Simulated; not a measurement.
**YSF: ³³S NMR of the central transition**

Cell: an entry of the Crystallography Open Database (COD), its atoms then relaxed with PBE in this cell.

```
Y S F
1.0
     4.05130    0.00000    0.00000
    -2.02565    3.50853    0.00000
     0.00000    0.00000   16.67000
Y S F
4 4 4
Cartesian
  0.0000 2.3390 4.1675
  2.0257 1.1695 12.5025
  0.0000 0.0000 0.0000
  0.0000 0.0000 8.3350
  0.0000 2.3390 1.4268
  2.0257 1.1695 9.7618
  0.0000 2.3390 6.9082
  2.0257 1.1695 15.2432
  0.0000 2.3390 12.5025
  2.0257 1.1695 4.1675
  0.0000 0.0000 4.1675
  0.0000 0.0000 12.5025
```

Atoms are numbered from 1 in the order listed; like atoms form one site, named after its first atom.

Method: Kohn–Sham DFT, PBE, plane waves and PAW, scalar-relativistic, 420 eV cutoff, Γ-centred 7×7×2 k-points, Fermi–Dirac smearing 0.02 eV.

³³S has I = 3/2 and Q = -69.40 mb (Pyykkö 2018); at 16.4 T its Larmor frequency is ν₀ = 53.7 MHz. Only the quadrupole interaction is simulated: positions count from each site's isotropic chemical shift, and J coupling is left out, as are shift anisotropy and dipolar coupling, which fast spinning averages.

Q: Give C_Q, η, the quadrupolar product P_Q = |C_Q|(1 + η²/3)^½, the second-order isotropic shift and the breadth of the pattern (fast magic-angle spinning) for each S site.

A: 

| site | first shell | C_Q (MHz) | η | P_Q (MHz) | δ_QIS (ppm) | breadth (kHz) |
| --- | --- | --- | --- | --- | --- | --- |
| S | 4 Y at 2.74 Å | -1.52 | 0.00 | 1.52 | -20.1 | 2.31 |

δ_QIS = −(ν_Q²/30ν₀²)[I(I+1) − 3/4](1 + η²/3) × 10⁶ ppm with ν_Q = 3|C_Q|/[2I(2I−1)]; it falls as 1/B₀² in ppm, and the breadth as 1/B₀ in kHz.

An axis of threefold or higher order runs through S, so V_zz lies along it and η is zero.

Without spin–orbit coupling (the program notes it for Y) the gradients can shift by some per cent, and by up to a factor of two, as the program warns.

The relaxation (3 steps) took 70 s of wall time (70 s of CPU time) and 0.58 GiB at its peak, on 1 thread of Arm Neoverse N1 (aarch64; 8 cores open to the job, memory cap 2.5 GiB, no GPU), a shared host with a load of 0.3 a core.
